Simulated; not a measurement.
# ZrGeSe (PbFCl type): a single-point run

Wanted: a converged single-point run for ZrGeSe (PbFCl type), and a check of what comes out. The structure is shown as the input types it.

Program: an electronic-structure code. Level of theory: DFT r2SCAN, scalar-relativistic, plane waves, PAW. These are calculated values, not measurements.

1 further run of the same task is left out (it didn't finish).

**Experimental background.**

Shubnikov–de Haas oscillations of single crystals grown by iodine vapour transport give two frequencies at 3 K with the field along c, Fα = 44.3 T and Fβ = 228.3 T [1]. With the field tilted by 80° from c towards a, a frequency of 21 T is reported for Fα [1], though its assignment to this branch is less certain at so high a tilt. Fβ behaves in a nearly two-dimensional way, growing approximately as 1/cos θ until it is lost near 60° [1]. The oscillation pattern itself changes near 45°, which the source takes as a sign of several Fermi-surface components [1]. For the field along c, the thermal damping of the Fourier amplitudes, analysed at an averaged inverse field, gives cyclotron masses of 0.25 m₀ for the α orbit and 0.27 m₀ for the β orbit [1]. These masses include electron–phonon enhancement, which tends to raise them above the bare band masses of a static calculation.

Room-temperature infrared reflectivity of vapour-transport-grown single crystals, with the light polarised in the ab plane, shows an optical-conductivity peak (L4) at 1.30 eV, assigned to transitions between the bands of the nonsymmorphic Dirac cones [2]. This energy is the position of a fitted Lorentz oscillator, not an absorption onset or a gap. For polarisation along c, two pressure-induced excitations were followed at room temperature in a diamond anvil cell with CsI as the medium. Between 1.5 and 6 GPa, F1 moves down from 0.82 to 0.61 eV, while F2 moves up slightly from 1.52 to 1.58 eV [2].

Sources

[1] "Electronic Transport Evidence for Topological Nodal-Line Semimetals of ZrGeSe single crystals" (2019, arXiv:1907.04762)
[2] "In-plane and out-of-plane optical response of the nodal-line semimetals ZrGeS and ZrGeSe" (2022, arXiv:2208.05177)

The runs below aren't set against these values.

## 1. The starting structure

It takes space group P4/nmm (No. 129, tetragonal). Conventional cell: a = 3.716 Å, b = 3.716 Å, c = 8.384 Å, α = 90.00°, β = 90.00°, γ = 90.00°. Zr (site symmetry 4mm) is surrounded by 5 Se at 2.80 to 3.04 Å and 4 Ge at 2.87 Å. Ge (site symmetry -4m2) is surrounded by 4 Ge at 2.63 Å and 4 Zr at 2.87 Å. Se (site symmetry 4mm) is surrounded by 5 Zr at 2.80 to 3.04 Å.

Structure file:

```cif
data_structure
_symmetry_space_group_name_H-M 'P 1'
_symmetry_Int_Tables_number 1
_cell_length_a 3.7162
_cell_length_b 3.7162
_cell_length_c 8.3844
_cell_angle_alpha 90.000
_cell_angle_beta 90.000
_cell_angle_gamma 90.000
_cell_volume 115.79
loop_
_atom_site_label
_atom_site_type_symbol
_atom_site_fract_x
_atom_site_fract_y
_atom_site_fract_z
_atom_site_occupancy
Zr1 Zr 0.50000 0.00000 0.26065 1
Zr2 Zr 0.00000 0.50000 0.73935 1
Ge1 Ge 0.00000 0.00000 0.00000 1
Ge2 Ge 0.50000 0.50000 0.00000 1
Se1 Se 0.50000 0.00000 0.62304 1
Se2 Se 0.00000 0.50000 0.37696 1
```

## 2. The run

File input.yaml:

```yaml
crystal:
  lattice:
    - [3.7161550456, 0.0, 0.0]
    - [0.0, 3.7161550456, 0.0]
    - [0.0, 0.0, 8.3844334096]
  atoms:
    - { symbol: Zr, position: [0.5, 0.0, 0.260654867] }
    - { symbol: Zr, position: [0.0, 0.5, 0.739345133] }
    - { symbol: Ge, position: [0.0, 0.0, 0.0] }
    - { symbol: Ge, position: [0.5, 0.5, 0.0] }
    - { symbol: Se, position: [0.5, 0.0, 0.6230400062] }
    - { symbol: Se, position: [0.0, 0.5, 0.3769599938] }
basis:
  ecutwfc: 500
  ecutrho_ratio: 4
kpoints:
  mp_grid: { grid: [1, 1, 1] }
hamiltonian:
  xc: r2scan
scf:
  occupations: { method: gaussian, width: 0.05 }
  max_iter: 50
output:
  forces: true
  stress: true
```

On the command line:

```sh
> dft run input.yaml --threads 4 --pin off --max-ram 7168MiB --backend cpu --events-out ev --progress --plain --runs-dir out
```

**Question.** How will this run end, and is anything wrong with its input?

The run converged and reported no error. It gives a pressure of 19 GPa and a largest force of 3.7 eV/Å, which is large; a structure far from rest gives such values too, whatever the setting.

The suspect setting: kpoints.mp_grid.grid is [1, 1, 1]. Band dispersion is ignored when only one k-point is used.

Run again and compare: set kpoints.mp_grid.grid to [8, 8, 4].

Time and hardware: of two timed runs behind this (inputs of 6 atoms), the shorter needed 1.2 s of wall time and the longer 42 s, on 4 threads of Arm Neoverse V2. Of these: r2SCAN single point, 42 s. The hosts were shared with other jobs. The program was a development build.
